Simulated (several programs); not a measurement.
A 6-atom cell of GaGeTe (R-3m) from a materials database, relaxed with r2SCAN+rVV10 in the unnamed code, was computed with several methods. It is trigonal, R-3m (No. 166); conventional cell a = 4.054 Å, c = 35.004 Å, 27.68 Å³ an atom. Ga is surrounded by 1 Ge at 2.42 Å and 3 Te at 2.66 Å; Ge is surrounded by 1 Ga at 2.42 Å and 3 Ge at 2.47 Å; Te is surrounded by 3 Ga at 2.66 Å. Spin-unpolarised throughout.

```
CELL_PARAMETERS angstrom
2.02709 1.17034 11.66810
-2.02709 1.17034 11.66810
0.00000 -2.34068 11.66810
ATOMIC_POSITIONS crystal
Ga 0.25272 0.25272 0.25272
Ga 0.74728 0.74728 0.74728
Ge 0.32199 0.32199 0.32199
Ge 0.67801 0.67801 0.67801
Te 0.11653 0.11653 0.11653
Te 0.88347 0.88347 0.88347
```

Gaps and times are for a single point on this cell; volume and bulk modulus come from each method's own relaxation or energy curve at fixed shape, which is too stiff where a cell has free coordinates or axes. Times are rough, from shared hosts (AMD EPYC; Arm Neoverse V2), and each method has its own mesh and cell size. A double dagger marks a value from a curve with shape and coordinates held. Gaps from k meshes are read at a limited set of points (mesh, symmetry points, PBE's band edges), so each method's own least gap may be somewhat smaller. Minimal bases can be far off for gaps. Times of the plane-wave ladder aren't listed, since it ran on unlike processors and cards. Curves at held shape can't give the bulk modulus of a layered or molecular crystal, so none is listed. d marks a direct gap, i an indirect one (no mark: not told apart), a dash a value that wasn't computed or didn't pass its checks.

```tsv
method	kind	gap (eV)	own volume (Å³/atom)	bulk modulus (GPa)	atoms computed	processor time
PBE-D3(BJ)	semilocal	–	27.60	–	6	–
r2SCAN+rVV10	semilocal	–	27.68	–	6	–
PBE-D4	semilocal	–	27.33	–	6	–
light PBE (260 eV and a coarse mesh)	light plane-wave	0.14 d	–	–	6	4 s
PBE	semilocal	0.17 d	–	–	6	–
r2SCAN	semilocal	0.50 d	–	–	6	–
LDA	semilocal	0	–	–	6	–
PBE/SZV (CP2K)	small basis	0.65 d	–	–	6	–
PBE/DZVP (CP2K)	small basis	0.17 d	–	–	6	–
PBE+SOC	semilocal	0.10 d	–	–	6	–
LC-ωPBE	hybrid	4.97 i	–	–	6	–
HSE06	hybrid	0.87 d	–	–	6	–
PBE0	hybrid	1.46 d	–	–	6	–
```

Question: How far from the measured values lie the methods that can be set against them?

Answer:
- Volume, measured 27.38 Å³ an atom: PBE-D3(BJ) +0.8 %, r2SCAN+rVV10 +1.1 %, PBE-D4 -0.2 %.
The calculations are for a static lattice; samples hold vibrations, temperature and, in optical gaps, excitons. A measured value is shown where most reports agree with it, and only for the quantities listed. Sources: 27.38 Å³ an atom (from the lattice constants; a, hexagonal cell; 300 K; “Layered topological semimetal GaGeTe: new polytype with non-centrosymmetric structure”; as-grown sample with traces of the beta polytype; 2022; arxiv:2207.02576).

Only the rows marked +SOC include spin-orbit coupling.
